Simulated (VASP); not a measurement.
# SiGe (F-43m) in VASP: reference runs

How does SiGe come out in PBE? The cell is run as given and disturbed, then over a range of volumes.

Program: VASP 6.6.1. These are calculated values, not measurements. Logs are shortened: lines on timing, memory, paths and dates and some standing lists are left out, and cuts for length are marked.

## 1. The crystal as given

Symmetry: F-43m, No. 216, cubic system. Conventional cell: a = 5.543 Å, b = 5.543 Å, c = 5.543 Å, α = 90.00°, β = 90.00°, γ = 90.00°. Ge (site symmetry -43m) is surrounded by 4 Si at 2.40 Å. Around Si (site symmetry -43m) lie 4 Ge at 2.40 Å.

The cell comes from a database or a generator and needn't be the stable form of this composition.

## 2. Single point, PBE

Input file INCAR:

```
ALGO     = Normal         # electronic algorithm
EDIFF    = 1E-7           # SCF threshold, eV
ENCUT    = 520            # plane-wave cutoff, eV
GGA      = PE             # functional
ISIF     = 2              # what is computed and relaxed
ISMEAR   = -1             # smearing method
LASPH    = True           # aspherical terms in the spheres
LCHARG   = False          # write CHGCAR
LREAL    = False          # projectors in reciprocal space
LWAVE    = False          # write WAVECAR
NBANDS   = 16             # bands
NELM     = 100            # most SCF steps
PREC     = Accurate       # precision mode
SIGMA    = 0.05           # smearing width, eV
```

Input file KPOINTS:

```
k-points
0
Gamma
  8 8 8
```

Input file POSCAR:

```
SiGe
1.0
    0.0000000000      2.7714621600      2.7714621600
    2.7714621600      0.0000000000      2.7714621600
    2.7714621600      2.7714621600      0.0000000000
Ge Si
1 1
Direct
    0.2500000000      0.2500000000      0.2500000000
    0.0000000000      0.0000000000      0.0000000000
```

Potentials or basis: VASP PAW PBE potentials, release 64 (Ge_d, Si).

Started as:

```
$ cat potpaw_PBE.64/Ge_d/POTCAR potpaw_PBE.64/Si/POTCAR > POTCAR
$ mpirun -np 1 vasp_std > vasp.out
```

OUTCAR:

```text
EDIFF = 1E-7
   ENCUT = 520
   GGA = PE
   ISIF = 2
   ISMEAR = -1
   LASPH = True
   LREAL = False
   NELM = 100
   PREC = Accurate

 ion  position               nearest neighbor table
   1  0.250  0.250  0.250-   2 2.40   2 2.40   2 2.40   2 2.40
   2  0.000  0.000  0.000-   1 2.40   1 2.40   1 2.40   1 2.40

  LATTYP: Found a face centered cubic cell.
 ALAT       =     5.5429243200

  Lattice vectors:

 A1 = (   0.0000000000,   2.7714621600,   2.7714621600)
 A2 = (   2.7714621600,   0.0000000000,   2.7714621600)
 A3 = (   2.7714621600,   2.7714621600,   0.0000000000)

Analysis of symmetry for initial positions (statically):
=====================================================================
 Subroutine PRICEL returns:
 Original cell was already a primitive cell.

 Routine SETGRP: Setting up the symmetry group for a
 face centered cubic supercell.

 Subroutine GETGRP returns: Found 24 space group operations
 (whereof 24 operations were pure point group operations)
 out of a pool of 48 trial point group operations.

The static configuration has the point symmetry T_d .

Analysis of symmetry for dynamics (positions and initial velocities):
=====================================================================
 Subroutine PRICEL returns:
 Original cell was already a primitive cell.

 Routine SETGRP: Setting up the symmetry group for a
 face centered cubic supercell.

 Subroutine GETGRP returns: Found 24 space group operations
 (whereof 24 operations were pure point group operations)
 out of a pool of 48 trial point group operations.

The dynamic configuration has the point symmetry T_d .

 Subroutine INISYM returns: Found 24 space group operations
 (whereof 24 operations are pure point group operations),
 and found     1 'primitive' translations

----------------------------------------------------------------------------------------

                                     Primitive cell

  volume of cell :      42.5752

  direct lattice vectors                    reciprocal lattice vectors
     0.000000000  2.771462160  2.771462160    -0.180410185  0.180410185  0.180410185
     2.771462160  0.000000000  2.771462160     0.180410185 -0.180410185  0.180410185
     2.771462160  2.771462160  0.000000000     0.180410185  0.180410185 -0.180410185

  length of vectors
     3.919439374  3.919439374  3.919439374     0.312479606  0.312479606  0.312479606
[... 83 lines left out ...]
   ENCUT  =  520.0 eV  38.22 Ry    6.18 a.u.   7.29  7.29  7.29*2*pi/ulx,y,z
   NELM   =    100;   NELMIN=  2; NELMDL= -5     # of ELM steps
   EDIFF  = 0.1E-06   stopping-criterion for ELM
   LREAL  =      F    real-space projection
   EDIFFG = 0.1E-05   stopping-criterion for IOM
   NSW    =      0    number of steps for IOM
   IBRION =     -1    ionic relax: 0-MD 1-quasi-New 2-CG
   NFREE  =      0    steps in history (QN), initial steepest desc. (CG)
   ISIF   =      2    stress and relaxation
   ISYM   =      2    0-nonsym 1-usesym 2-fastsym
   POTIM  = 0.5000    time-step for ionic-motion
   TEBEG  =    0.0;   TEEND  =   0.0 temperature during run
   PSTRESS=    0.0 pullay stress
   NELECT =      18.0000    total number of electrons
   NUPDOWN=      -1.0000    fix difference up-down
   EMIN   =  10.00;   EMAX   =-10.00  energy-range for DOS
   EFERMI =   0.00;   METHOD = LEGACY
   ISMEAR =    -1;   SIGMA  =   0.05  broadening in eV -4-tet -1-fermi 0-gaus
   EFERMI_NEDOS =   21; number of points for ismear=-14 and -15
   IALGO  =     38    algorithm
   IMIX   =      4    mixing-type and parameters
     AMIX     =   0.40;   BMIX     =  1.00
     AMIX_MAG =   1.60;   BMIX_MAG =  1.00
  volume/ion in A,a.u.               =      21.29       143.66
  Fermi-wavevector in a.u.,A,eV,Ry     =   1.228702  2.321911 20.540847  1.509710
  Thomas-Fermi vector in A             =   2.363618
   LORBIT       =      0    0 simple, 1 ext, 2 COOP (PROOUT), +10 PAW based schemes
   GGA     = PE    functional components
   LHFCALC =     F    Hartree Fock is set to
   AEXX    =    0.0000 exact exchange contribution
   IVDW    =     0    specifies the selected vdW correction
   LEPSILON=     F    determine dielectric tensor
   LRPA    =     F    only Hartree local field effects (RPA)
 non-spin polarized calculation
  energy-cutoff  :      520.00
  volume of cell :       42.58
 maximum number of plane-waves:      1162
 NGX is ok and might be reduce to    30
   NGX = 15   NGY = 15   NGZ = 15

 number of electron      17.9999996 magnetization

 Free energy of the ion-electron system (eV)
  ---------------------------------------------------
  ext. energy  EPLUGINS =         0.00000000
  ---------------------------------------------------
  free energy    TOTEN  =        -9.87851910 eV

  energy without entropy =       -9.87848503  energy(sigma->0) =       -9.87850206

 E-fermi :   5.6774     XC(G=0):  -9.6955

 val. band max:        5.4018291982   @ k =   0.0000   0.0000   0.0000
 cond. band min:       6.0034265355   @ k =   0.3750   0.3750   0.0000
 fundamental gap:      0.6015973374
 Fermi energy:         5.6774407706

 k-point     1 :       0.0000    0.0000    0.0000
  band No.  band energies     occupation
      1     -18.9430      2.00000
      2     -18.9430      2.00000
      3     -18.9430      2.00000
      4     -18.9142      2.00000
      5     -18.9142      2.00000
      6      -6.9988      2.00000
[... 528 lines left out ...]
      3     -18.9311      2.00000
      4     -18.9165      2.00000
      5     -18.9117      2.00000
      6      -3.2788      2.00000
[... 8 lines left out ...]
     15      16.6692      0.00000
     16      17.8886      0.00000

------------------------ aborting loop because EDIFF is reached ----------------------------------------

  FORCE on cell =-STRESS in cart. coord.  units (eV):
  Direction    XX          YY          ZZ          XY          YZ          ZX
  --------------------------------------------------------------------------------------
  -------------------------------------------------------------------------------------
  Total        0.6080110      0.6080110      0.6080110      0.0000000      0.0000000      0.0000000
  in kB       22.8804835     22.8804835     22.8804835      0.0000000      0.0000000      0.0000000
  external PRESSURE =      22.8804835 kB  Pullay stress =       0.0000000 kB

 VOLUME and BASIS-vectors are now :
 -----------------------------------------------------------------------------
  energy-cutoff  :      520.00
  volume of cell :       42.58
      direct lattice vectors                 reciprocal lattice vectors
     0.000000000  2.771462160  2.771462160    -0.180410185  0.180410185  0.180410185
     2.771462160  0.000000000  2.771462160     0.180410185 -0.180410185  0.180410185
     2.771462160  2.771462160  0.000000000     0.180410185  0.180410185 -0.180410185

 POSITION                                       TOTAL-FORCE (eV/Angst)
 -----------------------------------------------------------------------------------
      1.38573      1.38573      1.38573         0.000000      0.000000      0.000000
      0.00000      0.00000      0.00000        -0.000000     -0.000000     -0.000000
 -----------------------------------------------------------------------------------
    total drift:                               -0.000001     -0.000001     -0.000001

  FREE ENERGIE OF THE ION-ELECTRON SYSTEM (eV)
  ---------------------------------------------------
  free  energy   TOTEN  =        -9.8785190954 eV

  energy  without entropy=       -9.8784850300  energy(sigma->0) =       -9.87850206
```

stdout:

```text
POSCAR found type information on POSCAR GeSi
 POSCAR found :  2 types and       2 ions
 scaLAPACK will be used
 LDA part: xc-table for (Slater+PW92), standard interpolation
 POSCAR, INCAR and KPOINTS ok, starting setup
 FFT: planning ... GRIDC
 FFT: planning ... GRID_SOFT
 FFT: planning ... GRID
 WAVECAR not read
 entering main loop
```

Wall time 11 s (1 thread of AMD EPYC 9R45 (Zen 5), shared host); peak memory 0.14 GiB.

Results:

```yaml
Free_energy: -9.8785 eV
Pressure: 2.3 GPa
Band_gap_on_the_k_mesh: 0.60 eV, indirect (least direct gap 1.66 eV)
```

A k mesh can miss the band edges. As with any semilocal functional, this PBE gap is likely too small.

## 3. Single point, PBE (atoms moved at random, drawn with an rms of 0.05 Å)

Input file INCAR:

```
PREC = Accurate
ENCUT = 520
EDIFF = 1E-7
ISMEAR = -1
SIGMA = 0.05
LREAL = False
LASPH = True
NELM = 100
ALGO = Normal
ISIF = 2
LWAVE = False
LCHARG = False
GGA = PE
NBANDS = 16
```

Input file KPOINTS:

```
Automatic mesh
0
Gamma
  8 8 8
```

Input file POSCAR:

```
SiGe
1.0
    0.0000000000      2.7714621600      2.7714621600
    2.7714621600      0.0000000000      2.7714621600
    2.7714621600      2.7714621600      0.0000000000
Ge Si
1 1
Direct
    0.2679410000      0.2427640000      0.2575000000
   -0.0053380000     -0.0027960000     -0.0012790000
```

Potentials or basis: VASP PAW PBE potentials, release 64 (Ge_d, Si).

Started as:

```
$ cat potpaw_PBE.64/Ge_d/POTCAR potpaw_PBE.64/Si/POTCAR > POTCAR
$ mpirun -np 1 vasp_std > vasp.out
```

OUTCAR:

```text
PREC = Accurate
   ENCUT = 520
   EDIFF = 1E-7
   ISMEAR = -1
   LREAL = False
   LASPH = True
   NELM = 100
   ISIF = 2
   GGA = PE

 ion  position               nearest neighbor table
   1  0.268  0.243  0.258-   2 2.33   2 2.37   2 2.42   2 2.49
   2  0.995  0.997  0.999-   1 2.33   1 2.37   1 2.42   1 2.49

  LATTYP: Found a face centered cubic cell.
 ALAT       =     5.5429243200

  Lattice vectors:

 A1 = (   0.0000000000,   2.7714621600,   2.7714621600)
 A2 = (   2.7714621600,   0.0000000000,   2.7714621600)
 A3 = (   2.7714621600,   2.7714621600,   0.0000000000)

Analysis of symmetry for initial positions (statically):
=====================================================================
 Subroutine PRICEL returns:
 Original cell was already a primitive cell.

 Routine SETGRP: Setting up the symmetry group for a
 face centered cubic supercell.

 Subroutine GETGRP returns: Found  1 space group operations
 (whereof  1 operations were pure point group operations)
 out of a pool of 48 trial point group operations.

The static configuration has the point symmetry C_1 .

[... 185 lines left out ...]
  energy without entropy =       -9.81282401  energy(sigma->0) =       -9.81314112

 E-fermi :   5.8340     XC(G=0):  -9.6982

 val. band max:        5.4887567827   @ k =   0.0000   0.0000   0.1250
 cond. band min:       5.8822988656   @ k =   0.5000   0.0000   0.5000
 fundamental gap:      0.3935420829
 Fermi energy:         5.8339973772

 k-point     1 :       0.0000    0.0000    0.0000
  band No.  band energies     occupation
      1     -18.9656      2.00000
      2     -18.9606      2.00000
      3     -18.9565      2.00000
      4     -18.9315      2.00000
      5     -18.9315      2.00000
      6      -7.0127      2.00000
[... 737 lines left out ...]
      3     -18.9542      2.00000
      4     -18.9320      2.00000
      5     -18.9296      2.00000
      6      -5.5889      2.00000
[... 8 lines left out ...]
     15      14.9337      0.00000
     16      15.3420      0.00000

 [... further k-points ...]

------------------------ aborting loop because EDIFF is reached ----------------------------------------

  FORCE on cell =-STRESS in cart. coord.  units (eV):
  Direction    XX          YY          ZZ          XY          YZ          ZX
  --------------------------------------------------------------------------------------
  -------------------------------------------------------------------------------------
  Total        0.7335518      0.6137783      0.6941216     -0.4642846     -0.0166797     -0.8151036
  in kB       27.6047952     23.0975160     26.1209694    -17.4718134     -0.6276838    -30.6737259
  external PRESSURE =      25.6077602 kB  Pullay stress =       0.0000000 kB

 VOLUME and BASIS-vectors are now :
 -----------------------------------------------------------------------------
  energy-cutoff  :      520.00
  volume of cell :       42.58
      direct lattice vectors                 reciprocal lattice vectors
     0.000000000  2.771462160  2.771462160    -0.180410185  0.180410185  0.180410185
     2.771462160  0.000000000  2.771462160     0.180410185 -0.180410185  0.180410185
     2.771462160  2.771462160  0.000000000     0.180410185  0.180410185 -0.180410185

 POSITION                                       TOTAL-FORCE (eV/Angst)
 -----------------------------------------------------------------------------------
      1.38646      1.45624      1.41540         0.001283     -1.071074     -0.613661
      5.53163      5.52459      5.52038        -0.001283      1.071074      0.613661
 -----------------------------------------------------------------------------------
    total drift:                                0.000062      0.000185      0.000061

  FREE ENERGIE OF THE ION-ELECTRON SYSTEM (eV)
  ---------------------------------------------------
  free  energy   TOTEN  =        -9.8134582315 eV

  energy  without entropy=       -9.8128240113  energy(sigma->0) =       -9.81314112
```

OSZICAR:

```text
N       E                     dE             d eps       ncg     rms          rms(c)
DAV:   1     0.957728542720E+02    0.95773E+02   -0.89838E+03  8880   0.237E+03
DAV:   2     0.189769042218E+01   -0.93875E+02   -0.89499E+02  9264   0.472E+02
DAV:   3    -0.964242345351E+01   -0.11540E+02   -0.11499E+02 10232   0.927E+01
DAV:   4    -0.993547861929E+01   -0.29306E+00   -0.29302E+00 10192   0.153E+01
DAV:   5    -0.994165920262E+01   -0.61806E-02   -0.61805E-02 10704   0.257E+00    0.402E+00
DAV:   6    -0.985404593349E+01    0.87613E-01   -0.34878E-02 10520   0.154E+00    0.242E+00
DAV:   7    -0.981186884845E+01    0.42177E-01   -0.69467E-02 10288   0.194E+00    0.153E-01
DAV:   8    -0.981302380070E+01   -0.11550E-02   -0.45359E-03  9824   0.567E-01    0.781E-02
DAV:   9    -0.981343980571E+01   -0.41601E-03   -0.48812E-04 10336   0.204E-01    0.453E-02
DAV:  10    -0.981345370254E+01   -0.13897E-04   -0.17643E-05 10584   0.334E-02    0.246E-02
DAV:  11    -0.981345826994E+01   -0.45674E-05   -0.12740E-05 10192   0.550E-02    0.292E-03
DAV:  12    -0.981345823149E+01    0.38446E-07   -0.81591E-07 10832   0.168E-02
   1 F= -.98134582E+01 E0= -.98131411E+01  d E =-.634220E-03
```

It took 83 s on 1 thread of AMD EPYC 9R45 (Zen 5), shared host; peak memory 0.26 GiB.

What came out:

| Property | Result |
| --- | --- |
| Free energy | -9.8135 eV |
| Pressure | 2.6 GPa |
| Largest force | 1.234 eV/Å |
| Band gap on the k mesh | none (metal or under the smearing width) |

Forces in eV/Å, atoms in the order of the input:
```
Ge   0.001 -1.071 -0.614
Si  -0.001  1.071  0.614
```

[end of part 1 of 2]
